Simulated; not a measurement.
**Pa: single point with LDA**

The system is Pa.

```xyz
2
Lattice="3.9250 0.0000 0.0000 0.0000 3.9250 0.0000 0.0000 0.0000 3.2380" Properties=species:S:1:pos:R:3 pbc="T T T"
Pa    0.0000    0.0000    0.0000
Pa    1.9625    1.9625    1.6190
```

The cell isn't the ideal one: the cell as VASP's run set it.

| Quantity | Value |
| --- | --- |
| Program | unnamed code |
| Task | single point |
| Functional | LDA |
| Potentials or basis | all-electron LAPW, scalar-relativistic |
| Cutoff | 206 eV (chosen from the basis error) |
| Basis error allowed | 0.001 eV/atom |
| k mesh | 11 × 11 × 11 |
| Occupations | gaussian, width 0.1 eV |
| Spin | no spin polarisation |

The pressure is -8.0 GPa. The band gap on the k mesh is none (metal or under the smearing width).

Stress tensor (GPa, compression positive):
```
 -6.70   0.00   0.00
  0.00  -6.70   0.00
  0.00   0.00 -10.70
```

Levels at points of the mesh, in eV from the Fermi level:
| k point | band 29 | band 30 | band 31 | band 32 | band 33 | band 34 |
| --- | --- | --- | --- | --- | --- | --- |
| (0.00, 0.00, 0.00) | -3.30 | -0.34 | -0.34 | -0.13 | 0.47 | 0.57 |

Run time: 43 s on 2 threads of Intel(R) Xeon(R) Platinum 8259CL CPU @ 2.50GHz (Skylake/Cascade Lake), on a shared host, peak memory 0.67 GiB.

Caveat: an open f shell can end in a state above the lowest; spin-orbit coupling is left out, which moves the levels of the heavy elements.
